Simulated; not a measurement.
Crystal: Ca2AsI.

```xyz
4
Lattice="2.1985 1.2693 7.4300 -2.1985 1.2693 7.4300 0.0000 -2.5386 7.4300" Properties=species:S:1:pos:R:3 pbc="T T T"
I     0.0000    0.0000    0.0000
As    0.0000    0.0000   11.1450
Ca    0.0000    0.0000   17.1343
Ca    0.0000    0.0000    5.1557
```

| Property | Result |
| --- | --- |
| Program | unnamed code |
| Task | single point |
| Functional | PBE |
| Potentials or basis | built-in PAW |
| Cutoff | 420 eV (not typed: the program's choice for these potentials) |
| k mesh | 7 × 7 × 7 |
| Occupations | fermi-dirac, width 0.05 eV |
| Spin | no spin polarisation |

On this cell: pressure 0.3 GPa; largest force 0.007 eV/Å; band gap on the k mesh 1.60 eV, indirect (least direct gap 1.89 eV).

The same run follows on a disturbed copy (atoms moved at random, drawn with an rms of 0.05 Å):

```xyz
4
Lattice="2.1985 1.2693 7.4300 -2.1985 1.2693 7.4300 0.0000 -2.5386 7.4300" Properties=species:S:1:pos:R:3 pbc="T T T"
I     0.0028   -0.0162    0.0141
As    0.0247   -0.0014   11.1449
Ca    0.0291    0.0263   17.1488
Ca    0.0429   -0.0301    5.1438
```

Q: What changes?

A: The energy moves by +1.2 meV/atom; pressure 0.4 GPa; largest force 0.149 eV/Å; band gap on the k mesh 1.62 eV, indirect (least direct gap 1.90 eV).

Forces on the atoms (eV/Å):
```
I    0.021  0.013 -0.029
As   0.052 -0.007  0.021
Ca  -0.012 -0.100 -0.091
Ca  -0.061  0.094  0.098
```

Stress tensor (GPa, compression positive):
```
 0.42 -0.03 -0.07
-0.03  0.20  0.27
-0.07  0.27  0.68
```

Caveats: odd divisions of the mesh miss points on the zone boundary, where band edges often lie, so the gap on the mesh can be too wide; spin-orbit coupling is left out, which moves the levels of the heavy elements.

A k mesh can miss the band edges.

Timing: of two timed runs behind this (PBE single point; inputs of 4 atoms), the shorter took 4.5 s of wall time and the longer 29 s, on 2 threads of Arm Neoverse V2. Launch command: `dft run input.yaml --threads 2 --pin off --max-ram 5120MiB --backend cpu --events-out ev --progress --plain --runs-dir out`. The hosts were shared, so the times are rough. The program was a development build.
